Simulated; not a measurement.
## Straining ScPt

Method: DFT PBEsol, scalar-relativistic, plane waves, PAW. Run with 420 eV cutoff, 16×16×16 k-mesh, Gaussian smearing of 0.10 eV, no spin polarisation.

The relaxed crystal:

```xyz
2
Lattice="3.2603 0.0000 0.0000 0.0000 3.2603 0.0000 0.0000 0.0000 3.2603" Properties=species:S:1:pos:R:3 pbc="T T T"
Sc    1.6301    1.6301    1.6301
Pt    0.0000    0.0000    0.0000
```

Deformation: uniaxial strain along c, with the lengths of a and b and the atoms relaxed and the angles held, all within the symmetry that the strain leaves. Energies are extrapolated to zero smearing. Stress is positive in compression, on the Cartesian axes of the cell above. On this cell's mesh the reference holds a stress of up to 0.18 GPa.

Spin–orbit coupling is left out, which can shift energies with elements as heavy as these.

```tsv
strain (%)	ΔE (meV/atom)	a (Å)	b (Å)	c (Å)	σxx (GPa)	σyy (GPa)	σzz (GPa)
-3.0	5.8	3.299	3.299	3.162	0.00	0.00	2.88
-2.0	2.7	3.284	3.284	3.195	-0.01	-0.01	2.37
-1.0	0.6	3.271	3.271	3.228	0.00	0.00	1.17
+0.0	0.0	3.260	3.260	3.260	-0.18	-0.18	-0.18
+1.0	0.4	3.246	3.246	3.293	-0.01	-0.01	-0.85
+2.0	1.7	3.234	3.234	3.325	0.00	0.00	-1.82
+3.0	4.2	3.222	3.222	3.358	0.00	0.00	-2.88
```

Wall time of the runs with 2 atoms in the input, where recorded: PBEsol single point, 5.2 s; PBEsol cell relaxation (6 runs), 60 to 80 s each. They ran on one thread of Arm Neoverse V1. Each time covers all that its run computed. The hosts were shared, so the times are rough. The program was a development build.
